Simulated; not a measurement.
## YAgW2O8, one structure, two calculations

Cell: a computed structure from the Materials Project (it need not be an observed phase), taken as it stands.

```
CELL_PARAMETERS angstrom
5.04772 -5.42077 0.00000
5.04772 5.42077 0.00000
-4.42025 0.00000 5.84697
ATOMIC_POSITIONS crystal
Y 0.30126 0.69874 0.00000
Y 0.69874 0.30126 0.00000
Ag 0.68310 0.68310 0.51741
Ag 0.31689 0.31689 0.48258
W 0.21149 0.21149 0.96878
W 0.78851 0.78851 0.03122
W 0.16449 0.83551 0.50000
W 0.83551 0.16449 0.50000
O 0.10200 0.35286 0.75670
O 0.89800 0.64714 0.24330
O 0.64714 0.89800 0.24330
O 0.35286 0.10200 0.75670
O 0.21877 0.68525 0.64812
O 0.78123 0.31474 0.35188
O 0.31474 0.78123 0.35188
O 0.68525 0.21877 0.64812
O 0.95879 0.69856 0.91327
O 0.04121 0.30144 0.08672
O 0.30144 0.04121 0.08672
O 0.69856 0.95879 0.91327
O 0.97825 0.97825 0.65829
O 0.02175 0.02175 0.34171
O 0.55598 0.55598 0.86411
O 0.44402 0.44402 0.13589
```

Atom numbers follow the list; atoms alike are taken as one site, whose name carries the number of the first.

First run. Level of theory: DFT, PBE, plane waves and PAW, scalar-relativistic, 420 eV cutoff, Γ-centred 3×3×4 k-points, Fermi–Dirac smearing 0.02 eV.

| site | atom | V_zz (10²¹ V/m²) | η |
| --- | --- | --- | --- |
| Y | 1 | -4.31 | 0.24 |
| Ag | 3 | -6.08 | 0.40 |
| W5 | 5 | 20.2 | 0.18 |
| W7 | 7 | 15.45 | 0.43 |
| O9 | 9 | -3.71 | 0.52 |
| O13 | 13 | -1.14 | 0.52 |
| O17 | 17 | 2.14 | 0.71 |
| O21 | 21 | -2.72 | 0.66 |
| O23 | 23 | 3.51 | 0.57 |

Second run. The same atoms and settings, except that the functional is r2SCAN and the cutoff is 500 eV.

Q: What does the second run give?

A: 

| site | atom | V_zz | η | change of V_zz |
| --- | --- | --- | --- | --- |
| Y | 1 | -4.46 | 0.24 | -0.15 |
| Ag | 3 | -7.22 | 0.39 | -1.14 |
| W5 | 5 | 19.89 | 0.21 | -0.27 |
| W7 | 7 | 15.66 | 0.50 | +0.21 |
| O9 | 9 | -3.90 | 0.56 | -0.19 |
| O13 | 13 | -1.16 | 0.28 | -0.02 |
| O17 | 17 | 2.03 | 0.87 | -0.11 |
| O21 | 21 | -2.93 | 0.62 | -0.21 |
| O23 | 23 | 3.61 | 0.52 | +0.10 |

The largest change of V_zz is on Ag, from -6.08 to -7.22. In per cent, |V_zz| changes by +4 on Y, +19 on Ag, -1 to +1 on W, -5 to +8 on O (all sites that start above 0.5). Where |V_zz| stays above 0.1, η moves most on O13, from 0.52 to 0.28.

Without spin–orbit coupling the gradients at and beside W can be off by some per cent, at some sites by more.
For the first run: At this cell the PBE pressure is -5 GPa, so with PBE the cell would shrink if it were relaxed. The entry's cell may itself be off. The largest force is 1.0 eV/Å, so the atoms aren't at the calculated equilibrium and relaxing them would move these values.
For the second run: At this cell the r2SCAN pressure is -11 GPa, so with r2SCAN the cell would shrink if it were relaxed. The entry's cell may itself be off. The largest force is 1.6 eV/Å, so the atoms aren't at the calculated equilibrium and relaxing them would move these values.

Run times: of two timed runs behind this (inputs of 24 atoms), the shorter took 72 s of wall time and the longer 2.2 min, on one thread of Arm Neoverse V1. Launch command: `dft run input.yaml --threads 1 --pin off --max-ram 2560MiB --backend cpu --events-out ev --progress --plain --runs-dir out`. The hosts were shared, so the times are rough. The program was a development build.
